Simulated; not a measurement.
# SrLaCuO4 (I4mm): the equilibrium volume, part 2 of 2

At what volume is SrLaCuO4 (I4mm) free of pressure?

DFT PBE+U (U_eff = 4 eV on Cu 3d), scalar-relativistic, plane waves, PAW.

**3. Full relaxation**

input.yaml reads:

```yaml
crystal:
  lattice:
    - [-1.94134116, 1.94134116, 6.30434391]
    - [1.94134116, -1.94134116, 6.30434391]
    - [1.94134116, 1.94134116, -6.30434391]
  atoms:
    - { symbol: Cu, position: [0.001915, 0.001915, 0.0] }
    - { symbol: La, position: [0.360233, 0.360233, 0.0] }
    - { symbol: O, position: [0.994443, 0.494443, 0.5] }
    - { symbol: O, position: [0.494443, 0.994443, 0.5] }
    - { symbol: O, position: [0.835497, 0.835497, 0.0] }
    - { symbol: O, position: [0.173851, 0.173851, 0.0] }
    - { symbol: Sr, position: [0.639618, 0.639618, 0.0] }
basis:
  ecutwfc: 420
kpoints:
  mp_grid: { grid: [12, 12, 12] }
hamiltonian:
  xc: pbe
  hubbard: { sites: [{ species: Cu, l: d, u_eff: 4.0 }] }
scf:
  occupations: { method: gaussian, width: 0.05 }
output:
  forces: true
  stress: true
  eigenvalues: true
  write_density: true
  write_potential: true
  elf: true
  volumetric_format: npy
relax:
  adjacent_minimum: "off"
  f_tol: 0.005
  max_steps: 80
  cell: { stress_tol: 0.05 }
```

The run is started by

```bash
> dft run input.yaml --threads 8 --pin off --max-ram 14336MiB --backend cpu --events-out ev --progress --plain --runs-dir out
```

Standard output:

```text
Warning: RAYON_NUM_THREADS=8 ignored (pool sized by the plan → 8); use --threads N
basis.fft_grid_basis auto: the FFT boxes are laid along the combinations [[1, -1, 0], [0, 1, 0], [1, 0, 1]] of the cell's own vectors, 5.491, 6.876 and 3.883 Å long. The dense box has 40×48×27 points. Along the cell's own vectors, as sized, it would have 48×48×48, 2.13 times as many. Of the 8 symmetry operations that the crystal satisfies within crystal.symmetry.tolerance (time reversal apart; of a slab, those that keep its plane) the dense box along the cell's own vectors carries 8, and the one as laid loses 7 of those. basis.fft_grid_basis: typed keeps the cell's own vectors: state it where this run's energies or levels are differenced outside the engine with another run's, or held beside a run that keeps those vectors. Those combinations have planes normal to reciprocal vector 3, as the cell's own vectors have. Each planar average written beside output.write_density, output.write_potential has a row for each plane of the box: 27. The volumetric files lie along those combinations, not along the cell's own vectors: a cube or XSF file states them, and fields.json those of NumPy files.
Cu: projections on atomic orbitals take those of the free atom [Ne] 3s2 3p6 3d10 4s1, of charge +0.00 (hamiltonian.pseudopotentials.projection_atoms); the dataset's partial waves leave at most 2.0e-6 of an orbital's norm unspanned inside its sphere
La: projections on atomic orbitals take those of the free atom [Kr 4d10] 4f0 5s2 5p6 5d1 6s2, of charge +0.00 (hamiltonian.pseudopotentials.projection_atoms); the dataset's partial waves leave at most 1.9e-5 of an orbital's norm unspanned inside its sphere
O: projections on atomic orbitals take those of the free atom [He] 2s2 2p4, of charge +0.00 (hamiltonian.pseudopotentials.projection_atoms); the dataset's partial waves leave at most 1.9e-8 of an orbital's norm unspanned inside its sphere
Sr: projections on atomic orbitals take those of the free atom [Ar 3d10] 4s2 4p6 5s2, of charge +0.00 (hamiltonian.pseudopotentials.projection_atoms); the dataset's partial waves leave at most 2.8e-6 of an orbital's norm unspanned inside its sphere
Engine: dft, x86_64-unknown-linux-gnu
Pseudopotentials: kind: paw
Pseudopotential: Cu, paw, valence charge 19, recommended cutoff 420 eV (normal), Cu.paw
Pseudopotential: La, paw, valence charge 11, recommended cutoff 420 eV (normal), La.paw
Pseudopotential: O, paw, valence charge 6, recommended cutoff 420 eV (normal), O.paw
Pseudopotential: Sr, paw, valence charge 10, recommended cutoff 420 eV (normal), Sr.paw
Functional definition: PBE
  parameter kappa = 0.804
  parameter beta = 0.06672455060314922
  exchange = pbe_x(kappa = kappa, mu = beta*pi^2/3)
  correlation = pbe_c(beta = beta)
Crystal: 7 atoms, lattice volume = 95.039 Å³
Basis set: ecut = 420 eV, 1905 PW (Γ), FFT grids on a1−a2, a2, a1+a3, exchange–correlation on 80×96×54 points (8 copies of the dense FFT grid, shifted against one another)
Bands: 39, of which v1, the nominal top of the filled ones, is band 32 counted from 1 (31 counted from 0)
Symmetry: 8 space group operations
Space group: I4mm (ITA 107), of the structure as read, at distance tolerance 4.6e-5 Å
k-points: 163 of 1728 (time reversal used)
Non-local potential: Cu, projectors of the file, l = 0: 3, l = 1: 2, l = 2: 3, l = 3: 1
Non-local potential: La, projectors of the file, l = 0: 3, l = 1: 2, l = 2: 2, l = 3: 3
Non-local potential: O, projectors of the file, l = 0: 2, l = 1: 2, l = 2: 1
Non-local potential: Sr, projectors of the file, l = 0: 3, l = 1: 2, l = 2: 2
PAW form: soft (Blöchl's): semilocal exchange-correlation on the pseudo side does not see the compensation charge
PAW one-centre angular grid: Cu, 590 points (default); XC on 64 Gauss nodes
PAW one-centre angular grid: La, 590 points (default); XC on 64 Gauss nodes
PAW one-centre angular grid: O, 110 points (default); XC on 64 Gauss nodes
PAW one-centre angular grid: Sr, 110 points (default); XC on 64 Gauss nodes
Initial density: superposition of atomic densities (chi_scale 0.1, normalization cell, long waves of neutral atoms under a Hubbard term (reshape's long-wave potential 0.09 eV rms, cloud 2.73 Å wide))
Initial wavefunctions: pseudopotential atomic-orbital guess
Functional: x = pbe(κ = 0.804, μ = 0.2195149727645171), c = pbe(β = 0.06672455060314922)
SCF iter   1: F=—  HF=-18695.467858 eV  |F-HF|=—  |Δ(HF+E_count)|=         —  Δρ=1.03e-1  dr2=1.19e1  ethr=3.10e-3  ⟨swp⟩=7.6  Hψ=27150  notcnv=0  defer=1
preconditioner: auto → Kerker (q_TF=auto, 2.554 Å⁻¹)  [metal: Δε(μ)=0.006 eV  Ē_g=9.823 eV  σ=0.050 eV  W_gap=0.07  n_scr=32 (ndim 8)  ℏωp=27.5 eV  f_vac=0.000  D(μ)=2.03/eV (n_scr^D=10)]
SCF iter   2: F=—  HF=-18694.412088 eV  |F-HF|=—  |Δ(HF+E_count)|=    1.06e0  Δρ=4.60e-2  dr2=1.71e0  ethr=3.10e-3  ⟨swp⟩=3.2  Hψ=14620  notcnv=0  defer=293
SCF iter   3: F=—  HF=-18694.170428 eV  |F-HF|=—  |Δ(HF+E_count)|=   2.42e-1  Δρ=5.55e-2  dr2=3.37e0  ethr=2.67e-3  ⟨swp⟩=2.7  Hψ=13582  notcnv=0  defer=293
SCF iter   4: F=—  HF=-18693.679459 eV  |F-HF|=—  |Δ(HF+E_count)|=   4.91e-1  Δρ=1.76e-2  dr2=3.38e-1  ethr=2.67e-3  ⟨swp⟩=2.1  Hψ=9973  notcnv=0  defer=293
SCF iter   5: F=—  HF=-18693.598483 eV  |F-HF|=—  |Δ(HF+E_count)|=   8.10e-2  Δρ=1.16e-2  dr2=1.05e-1  ethr=5.28e-4  ⟨swp⟩=2.3  Hψ=11037  notcnv=0  defer=305
SCF iter   6: F=—  HF=-18693.622464 eV  |F-HF|=—  |Δ(HF+E_count)|=   2.40e-2  Δρ=1.06e-2  dr2=8.82e-2  ethr=1.64e-4  ⟨swp⟩=2.7  Hψ=9630  notcnv=0  defer=305
SCF iter   7: F=—  HF=-18693.607213 eV  |F-HF|=—  |Δ(HF+E_count)|=   1.53e-2  Δρ=2.22e-3  dr2=6.08e-3  ethr=1.38e-4  ⟨swp⟩=2.4  Hψ=10493  notcnv=0  defer=313
SCF iter   8: F=—  HF=-18693.608656 eV  |F-HF|=—  |Δ(HF+E_count)|=   1.44e-3  Δρ=1.39e-3  dr2=2.65e-3  ethr=9.51e-6  ⟨swp⟩=2.0  Hψ=9830  notcnv=0  defer=313
SCF iter   9: F=—  HF=-18693.608729 eV  |F-HF|=—  |Δ(HF+E_count)|=   7.33e-5  Δρ=1.33e-3  dr2=1.57e-3  ethr=4.14e-6  ⟨swp⟩=2.0  Hψ=8678  notcnv=0  defer=313
SCF iter  10: F=—  HF=-18693.608401 eV  |F-HF|=—  |Δ(HF+E_count)|=   3.28e-4  Δρ=4.18e-4  dr2=3.22e-4  ethr=2.45e-6  ⟨swp⟩=2.0  Hψ=9931  notcnv=0  defer=313
SCF iter  11: F=—  HF=-18693.608392 eV  |F-HF|=—  |Δ(HF+E_count)|=   8.81e-6  Δρ=2.04e-4  dr2=8.53e-5  ethr=5.03e-7  ⟨swp⟩=2.3  Hψ=7899  notcnv=0  defer=313
SCF iter  12: F=—  HF=-18693.608387 eV  |F-HF|=—  |Δ(HF+E_count)|=   4.95e-6  Δρ=1.07e-4  dr2=1.28e-5  ethr=1.33e-7  ⟨swp⟩=2.0  Hψ=8673  notcnv=0  defer=313
SCF iter  13: F=—  HF=-18693.608387 eV  |F-HF|=—  |Δ(HF+E_count)|=   1.48e-7  Δρ=3.68e-5  dr2=1.02e-6  ethr=2.01e-8  ⟨swp⟩=2.0  Hψ=10145  notcnv=0  defer=313
SCF iter  14: F=—  HF=-18693.608388 eV  |F-HF|=—  |Δ(HF+E_count)|=   9.10e-7  Δρ=3.54e-5  dr2=1.03e-6  ethr=1.60e-9  ⟨swp⟩=2.0  Hψ=11297  notcnv=0  defer=313
SCF iter  15: F=—  HF=-18693.608388 eV  |F-HF|=—  |Δ(HF+E_count)|=   5.19e-8  Δρ=2.17e-5  dr2=2.92e-7  ethr=1.60e-9  ⟨swp⟩=2.0  Hψ=8629  notcnv=0  defer=313
SCF iter  16: F=-18693.608388 eV  HF=-18693.608388 eV  |F-HF|=4.41e-8  |Δ(HF+E_count)|=   2.86e-8  Δρ=9.28e-6  dr2=6.92e-8  ethr=1.56e-10  ⟨swp⟩=17.1  Hψ=55096  notcnv=0
SCF 1 converged in 16 iterations: F = -18693.608388 eV  dr2 = 6.92e-8
relax step   1: F+E_penalty+E_count = -18693.60838797 eV  Δ(F+E_penalty+E_count) = +0.000e0 eV  max|allowed force component| = 1.829e-1 eV/Å  Δτ_max = 0.0000 Å  P = -0.577 GPa  Ω = 95.039 Å³  (16 SCF iters, dr2 threshold 1.00e-7 eV, accepted)
[... from here on, the SCF cycles and remarks between the steps are left out ...]
relax step   2: F+E_penalty+E_count = -18693.59941300 eV  Δ(F+E_penalty+E_count) = +8.975e-3 eV  max|allowed force component| = 5.430e-1 eV/Å  Δτ_max = 0.0288 Å  P = +1.070 GPa  Ω = 94.150 Å³  energy of the carried Pulay correction = +2.953e-3 eV  (9 SCF iters, dr2 threshold 7.00e-7 eV, rejected (line search))
relax step   3: F+E_penalty+E_count = -18693.61269641 eV  Δ(F+E_penalty+E_count) = -4.308e-3 eV  max|allowed force component| = 9.529e-2 eV/Å  Δτ_max = 0.0102 Å  P = -0.031 GPa  Ω = 94.715 Å³  energy of the carried Pulay correction = +1.074e-3 eV  (13 SCF iters, accepted)
relax step   4: F+E_penalty+E_count = -18693.61449878 eV  Δ(F+E_penalty+E_count) = -1.802e-3 eV  max|allowed force component| = 3.588e-2 eV/Å  Δτ_max = 0.0103 Å  P = +0.099 GPa  Ω = 94.599 Å³  energy of the carried Pulay correction = +1.458e-3 eV  (7 SCF iters, dr2 threshold 5.68e-7 eV, accepted)
relax step   5: F+E_penalty+E_count = -18693.61511789 eV  Δ(F+E_penalty+E_count) = -6.191e-4 eV  max|allowed force component| = 2.333e-2 eV/Å  Δτ_max = 0.0050 Å  P = +0.010 GPa  Ω = 94.653 Å³  energy of the carried Pulay correction = +1.281e-3 eV  (7 SCF iters, dr2 threshold 6.37e-7 eV, accepted)
relax step   6: F+E_penalty+E_count = -18693.61571756 eV  Δ(F+E_penalty+E_count) = -5.997e-4 eV  max|allowed force component| = 1.862e-2 eV/Å  Δτ_max = 0.0054 Å  P = +0.023 GPa  Ω = 94.639 Å³  energy of the carried Pulay correction = +1.325e-3 eV  (8 SCF iters, dr2 threshold 2.51e-7 eV, accepted)
relax step   7: F+E_penalty+E_count = -18693.61568312 eV  Δ(F+E_penalty+E_count) = +3.445e-5 eV  max|allowed force component| = 1.079e-3 eV/Å  Δτ_max = 0.0014 Å  P = -0.001 GPa  Ω = 94.659 Å³  energy of the carried Pulay correction = +1.259e-3 eV  (8 SCF iters, dr2 threshold 2.17e-8 eV, accepted)
relax step   8: F+E_penalty+E_count = -18693.61463047 eV  Δ(F+E_penalty+E_count) = +1.053e-3 eV  max|allowed force component| = 1.301e-3 eV/Å  Δτ_max = 0.0000 Å  P = -0.024 GPa  Ω = 94.659 Å³  stress off target by 4.35e-2 GPa  SCF on the basis re-selected at this cell (its energy is not comparable with the rows above)  (7 SCF iters)
basis re-selected at this cell: Δ(F+E_penalty+E_count) = +1.053e-3 eV, ΔP = -0.022 GPa vs the last step (what re-selecting the basis moved, of the pressure what is left beyond the Pulay correction that the steps carried, after the strain that the cell walked since its last selection, with what the two solves' SCF thresholds leave and, on support functions, any second-order correction that the steps lacked; it is no measure of the basis error at this ecutwfc). This SCF's stress stands 4.35e-2 GPa from its target on what of the cell is left free (relax.cell.stress_tol is 5.00e-2 GPa) and its largest allowed force component is 1.30e-3 eV/Å (relax.f_tol is 5.00e-3 eV/Å): within both
SCF converged after 7 iterations
Free energy (F): -18693.614630 eV
Harris-Foulkes:  -18693.614630 eV  (|F-HF|=4.37e-11)
Internal energy: -18693.612201 eV  (E = F + TS)
E sigma→0 (E₀):  -18693.613416 eV
Entropy (-TS):   -0.002429 eV (-0.347 meV/atom)
Fermi energy:    10.388066 eV
--- Per-component energies (eV) ---
  E_band       = -502.554920
  E_kinetic    = 1434.011105
  E_local      = -8430.822773  (includes V_loc(G=0)·N_el)
  E_nonlocal   = 878.314020
  E_hartree    = 3563.359307
  E_xc         = -699.470526
  E_vxc        = -804.601242  (∫ρ·V_xc dr)
  E_hubbard    = 1.135114  (on-site DFT+U / exact-exchange correction)
  E_vhub       = -16.360651  (the Hubbard potential's part of the band-sum identity)
  E_paw        = -10401.180671  (= ΣΔE_a)
  E_vpaw       = -689.823976  (= ΣTr[D̂ρ^β])
  E_aug_tail   = 0.009934  (compensation charges beyond the density's cutoff)
  E_ewald      = -5038.967712
  E_smearing   = -0.002429  (= −TS)
  E_closure    = 0.000000  (closes the sum)
  Σ components = -18693.614630   (vs F -18693.614630, Δ=0.00e0)
--- Forces (eV/Å), atoms counted from 1 ---
  atom   1  Cu     0.00000000     0.00000000     0.00044304
  atom   2  La    -0.00000000     0.00000000    -0.00130109
  atom   3  O      0.00000000     0.00000000     0.00021110
  atom   4  O      0.00000000    -0.00000000     0.00021110
  atom   5  O     -0.00000000     0.00000000     0.00046898
  atom   6  O     -0.00000000     0.00000000     0.00022594
  atom   7  Sr     0.00000000    -0.00000000    -0.00025678
  max |Σ_I F_I| component: 2.29e-6 eV/Å
--- Stress (GPa, compression-positive) ---
       -0.043520       0.000000       0.000000
        0.000000      -0.043520      -0.000000
        0.000000       0.000000       0.015744
  P = ⅓ Tr σ = -0.0238 GPa (-0.238 kbar)
--- Band table (eV; the first three rows and the last of 163) ---
  k-point 0: bands = ["-101.7269", "-59.2025", "-59.2025", "-58.8748", "-22.4334", "-20.2491", "-8.0786", "-6.5048", "-6.3789", "-6.0146", "-4.4032", "-4.4032", "-4.0161", "-3.7971", "-3.7971", "-2.8112", "5.9056", "5.9056", "6.1205", "6.2185", "6.4795", "6.4795", "6.7946", "7.4904", "8.2142", "8.5898", "8.5898", "9.1225", "9.1225", "9.1518", "9.4776", "9.4776", "9.6137", "13.6439", "14.4669", "14.6580", "14.8481", "14.8646", "14.8646"]
[... 3 lines left out ...]
Occupation matrices written to <dir>
--- Relaxed structure (7 steps of the walk, 6 accepted, 1 SCFs on fresh bases) ---
  F+E_penalty+E_count = -18693.61463047 eV   max|allowed force component| = 1.301e-3 eV/Å   (the final SCF, on the basis selected at the relaxed cell)
  cell:  # Å, volume = 94.6593 Å³
    - [-1.9330115329581672, 1.9330115329581672, 6.333361232138095]
    - [1.9330115329581672, -1.9330115329581672, 6.333361232138095]
    - [1.9330115329581672, 1.9330115329581672, -6.333361232138095]
  atoms:
    - { symbol: Cu, position: [0.002380755951718202, 0.002380755951718202, -6.539836796765962e-35] }
    - { symbol: La, position: [0.36010195938165235, 0.36010195938165235, 1.2419856768526117e-33] }
    - { symbol: O, position: [0.9942561451463554, 0.49425614514635546, 0.5] }
    - { symbol: O, position: [0.49425614514635546, 0.9942561451463554, 0.5] }
    - { symbol: O, position: [0.8335884775566631, 0.8335884775566631, 2.5232690404279184e-33] }
    - { symbol: O, position: [0.17598172271333667, 0.17598172271333667, 4.347587320047646e-34] }
    - { symbol: Sr, position: [0.6394347941039186, 0.6394347941039186, 1.4722716795180013e-33] }
```

Wall time 57 s (8 threads of Intel Xeon 6975P-C (Granite Rapids), shared host); peak memory 1.3 GiB.

The steps of the relaxation:

```
step  energy from step 1 (meV/atom)  largest force component (eV/Å)  pressure (GPa)  volume (Å³/atom)
   1                            0.0                           0.183           -0.58            13.577
   2                            1.3                           0.543            1.07            13.450
   3                           -0.6                           0.095           -0.03            13.531
   4                           -0.9                           0.036            0.10            13.514
   5                           -1.0                           0.023            0.01            13.522
   6                           -1.0                           0.019            0.02            13.520
   7                           -1.0                           0.001            0.00            13.523
   8                           -0.9                           0.001           -0.02            13.523
```

Step 1 is the start. Step 2 was tried and not accepted. Step 8 repeats the geometry before it on a plane-wave basis chosen anew for the final cell, which shifts the energy by +0.2 meV/atom. The run keeps the 8 symmetry operations that it found, so it can't reach a distortion that breaks them.

In short: volume 13.523 Å³/atom, pressure -0.02 GPa, no gap.

**4. The cell, before and after**

The cell before and after:

| cell as typed | before | after | change |
| --- | --- | --- | --- |
| a (Å) | 6.876 | 6.898 | +0.3 % |
| b (Å) | 6.876 | 6.898 | +0.3 % |
| c (Å) | 6.876 | 6.898 | +0.3 % |
| α (°) | 147.20 | 147.45 | +0.25° |
| β (°) | 147.20 | 147.45 | +0.25° |
| γ (°) | 47.07 | 46.69 | -0.37° |
| volume (Å³/atom) | 13.577 | 13.523 | -0.4 % |
| shortest distance (Å) | 1.944 | 1.936 | -0.4 % |
| space group | I4mm | I4mm | same |

**5. Results**

The summary covers parts 1 to 2. Changes of volume or cell count from the first structure of part 1.

```
         quantity                                                                       value
           volume                                                              13.523 Å³/atom
         pressure                                                                   -0.02 GPa
conventional cell  a = 3.866 Å, b = 3.866 Å, c = 12.667 Å, α = 90.00°, β = 90.00°, γ = 90.00°
  gap on the mesh                                                                none (metal)
```

In words: From the first run shown, the volume went from 13.58 to 13.52 Å³/atom (-0.4 %) in 2 runs, where the pressure is zero within 0.02 GPa.
